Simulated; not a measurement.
CuO (Tenorite) under changes of volume

One of the cells (10.163 Å³/atom); the others are scaled copies at fixed shape and fractional positions:

```
CELL_PARAMETERS angstrom
2.34465 -1.71340 0.00000
2.34465 1.71340 0.00000
-0.86055 0.00000 5.05944
ATOMIC_POSITIONS crystal
Cu 0.49680 0.00320 0.50000
Cu 0.00320 0.49680 0.00000
O 0.40560 0.57140 0.75370
O 0.57140 0.40560 0.25370
```

```yaml
Program: an electronic-structure code
Functional: PBEsol
Potentials_or_basis: all-electron LAPW, scalar-relativistic
Cutoff: 461 eV (chosen from the basis error)
Basis_error_allowed: 0.001 eV/atom
k_mesh: 10 × 10 × 5
Occupations: fermi-dirac, width 0.05 eV
Spin: no spin polarisation
```

```tsv
volume (Å³/atom)	energy over the lowest point (meV/atom)	pressure (GPa)	largest force (eV/Å)
9.553	?	?	?
9.756	3.69	5.0	0.845
9.959	0.00	0.9	0.779
10.163	1.23	-2.7	0.757
10.366	6.84	-6.0	0.749
10.569	16.36	-8.9	0.747
10.772	29.35	-11.5	0.750
```

What does the run at 9.553 Å³/atom give?

Energy over the lowest point 12.89 meV/atom; pressure 9.6 GPa; largest force 0.916 eV/Å.

Worked out: A Birch-Murnaghan fit of order 3 (a polynomial in V^(-2/3)) to the other rows has its minimum at 10.01 Å³/atom with B0 = V·E''(V) = 186 GPa and B' = 4.6 at fixed shape and positions, which overstates the stiffness. It gives 12.89 meV/atom at 9.553 Å³/atom, against the run's 12.89, and -dE/dV = 9.6 GPa, against 9.6.

Energies are extrapolated to zero smearing.

Caveats: the run has no spin polarisation.

Timing: 7 timed runs behind this (PBEsol single point; inputs of 4 atoms) took 98 s to 1.9 min of wall time each (median 99 s), on 2 threads of Arm Neoverse V2. Launch command: `dft run input.yaml --threads 2 --pin off --max-ram 8192MiB --backend cpu --events-out ev --progress --plain --runs-dir out`. The hosts were shared with other jobs. The program was a development build.
